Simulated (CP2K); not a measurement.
BW:

```
W B
1.0
     4.52618    0.00000    0.00000
    -3.42182    2.96268    0.00000
     0.00000    0.00000    3.09513
W B
2 2
Direct
  0.14461 0.85539 0.25000
  0.85539 0.14461 0.75000
  0.43898 0.56102 0.25000
  0.56102 0.43898 0.75000
```

The cell comes from a database or a generator and needn't be the stable form of this composition.

Base run:

* Program: CP2K 2026.2
* Functional: PBEsol
* Potentials or basis: POTENTIAL_UZH W GTH-PBE-q14, B GTH-PBE-q3; TZVP-MOLOPT-PBE-GTH basis
* Density cutoff: 9184 eV
* k mesh: 9 × 9 × 9
* Occupations: fermi-dirac, width 0.05 eV
* Spin: no spin polarisation

Its results: band gap on the k mesh none (metal or under the smearing width); pressure -4.4 GPa; largest force 0.077 eV/Å.

Problem. The run is repeated on the same cell with these changes: functional from PBEsol to OLYP. What comes out?

Solution. Band gap on the k mesh none (metal or under the smearing width); pressure -7.3 GPa; largest force 0.078 eV/Å.

Caveats: the potentials were made for another functional, which shifts forces and pressure; the basis of atomic orbitals isn't converged, which shifts pressures, moduli and gaps; spin-orbit coupling is left out, which moves the levels of the heavy elements (some runs).

Wall times with 4 atoms in the input: PBEsol band structure, 3 min; OLYP single point, 3.5 min. They ran on one thread of Arm Neoverse V1. Launch command of the longer: `OMP_NUM_THREADS=1 cp2k.psmp -i bw_scf.inp -o bw_scf.out`. This isn't a like-for-like benchmark. The hosts were shared with other jobs, which can slow a run.
